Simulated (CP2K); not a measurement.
CrBr2:

```
Br Cr
1.0
     4.16837    0.00000    0.00000
     2.55970    3.28987    0.00000
    -0.65297   -0.31928    6.46595
Br Cr
2 1
Direct
  0.35423 0.35423 0.76677
  0.64577 0.64577 0.23323
  0.00000 0.00000 0.00000
```

The cell is a database's computed one.

* Program: CP2K 2026.2
* Task: relaxation of cell and atoms
* Functional: PBEsol
* Potentials or basis: POTENTIAL_UZH Br GTH-PBE-q7; GTH_POTENTIALS Cr GTH-PBE-q14; TZVP-MOLOPT-PBE-GTH, TZVP-MOLOPT-SR-GTH basis
* Density cutoff: 6803 eV
* k mesh: 6 × 6 × 3
* Occupations: fermi-dirac, width 0.05 eV
* Spin: collinear spin, ferromagnetic start
* Starting moments: [0.0, 0.0, 3.0] μB

At the start: pressure -1.9 GPa; volume 29.56 Å³/atom.

How do energy, volume and symmetry change on relaxing?

Over 32 steps the energy falls by 15.0 meV/atom and the volume is 26.90 Å³/atom (-9.0 %); space group C2/m (No. 12, to 0.05 Å); moment 4.00 μB per cell.

Step by step:
```
step  energy change (eV)  largest force (eV/Å)  volume (Å³)
   1              0.0000                0.2578        88.67
   2             -0.0038                0.2265        88.48
   3             -0.0198                0.1225        86.67
   4             -0.0202                0.0958        86.77
   5             -0.0210                0.0658        86.78
   6             -0.0232                0.0506        86.52
   7             -0.0260                0.0895        85.80
   8             -0.0284                0.0956        84.79
   9              2.8869                0.2763        84.24
  10              1.4872                4.7144        77.70
  11             -0.0248                0.0987        85.65
  12              0.0704                0.1234        75.28
  13             -0.0298                0.0186        84.10
  14              2.4312                0.4523        83.99
  15             -0.0306                0.0271        84.24
  16             -0.0315                0.0267        84.28
  17             -0.0389                0.0322        83.92
  18              3.6585                0.3317        83.34
  19              0.3434                1.3389        73.43
  20             -0.0267                0.3173        81.08
  21             -0.0394                0.0930        83.00
  22             -0.0404                0.0707        83.27
  23             -0.0405                0.0673        83.24
  24             -0.0438                0.0430        81.88
  25             -0.0444                0.0486        81.26
  26             -0.0445                0.0422        80.99
  27             -0.0446                0.0407        80.96
  28             -0.0447                0.0312        80.85
  29             -0.0449                0.0264        80.74
  30             -0.0451                0.0241        80.69
  31             -0.0451                0.0212        80.71
  32             -0.0450                0.0212        80.71
```

Final structure:
```cif
data_structure
_symmetry_space_group_name_H-M 'P 1'
_symmetry_Int_Tables_number 1
_cell_length_a 3.9402
_cell_length_b 3.9453
_cell_length_c 6.4014
_cell_angle_alpha 95.387
_cell_angle_beta 95.510
_cell_angle_gamma 54.665
_cell_volume 80.71
loop_
_atom_site_label
_atom_site_type_symbol
_atom_site_fract_x
_atom_site_fract_y
_atom_site_fract_z
_atom_site_occupancy
Br1 Br 0.34461 0.34461 0.76499 1
Br2 Br 0.65539 0.65539 0.23501 1
Cr1 Cr 0.00000 0.00000 0.00000 1
```

Caveat: the potentials were made for another functional, which shifts forces and pressure; this functional lacks dispersion, which binds the layers, so the pressure and a relaxed spacing across them are unreliable; the basis of atomic orbitals isn't converged, which shifts pressures, moduli and gaps.

The PBEsol cell relaxation behind this (3 atoms in its input) took 17 min (wall time) on one thread of AMD EPYC 9B45 (Zen 5). The command was `OMP_NUM_THREADS=1 cp2k.psmp -i crbr2_vcrelax.inp -o crbr2_vcrelax.out`. The host was shared with other jobs, which can slow a run.
